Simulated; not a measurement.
Clamped-ion strain scan in Rh

All numbers below come from DFT PBE, scalar-relativistic, plane waves, PAW. Cutoff 420 eV, Γ-centred 26×26×26 k-points, Gaussian smearing of 0.15 eV. No spin polarisation. Energies are free energies at this smearing, counted from the undisturbed cell; pressure is positive in compression.

The undisturbed cell (relaxed at this level; with this scan's settings it stands at 0.1 GPa):

```
Rh
1.0
     0.00000    1.91497    1.91497
     1.91497    0.00000    1.91497
     1.91497    1.91497    0.00000
Rh
1
Direct
  0.00000 0.00000 0.00000
```

The cell is strained by ε times the Voigt pattern (0, 1, 0, 0, 0, 0) (xx, yy, zz, yz, xz, xy; engineering shear) with fractional coordinates fixed. The cell is metallic on the mesh throughout.

Question: Over the sampled range (-0.1000 to 0.1000), is the undisturbed cell the lowest point?

Answer: Yes, every other sampled point lies higher.

Question: Which end lies higher in energy, -0.1000 or +0.1000?

Answer: -0.1000: 222.8 against 142.9.

The scan:

| ε | ΔE (meV/atom) |
| --- | --- |
| -0.1000 | 222.8 |
| -0.0750 | 119.4 |
| -0.0500 | 50.5 |
| -0.0250 | 12.1 |
| 0.0000 | 0.0 |
| 0.0250 | 10.4 |
| 0.0500 | 39.9 |
| 0.0750 | 85.0 |
| 0.0875 | 112.5 |
| 0.1000 | 142.9 |

Run times: 10 of the runs behind this (PBE single point) took 2.2 to 20 s of wall time each (median 14 s), on 1 to 2 threads of Arm Neoverse V1 or Intel Xeon at 2.7 GHz. Launch command of the longest: `dft run input.yaml --threads 1 --pin off --max-ram 2560MiB --backend cpu --events-out ev --progress --plain --runs-dir out`. The hosts were shared, so the times are rough. The program was a development build.
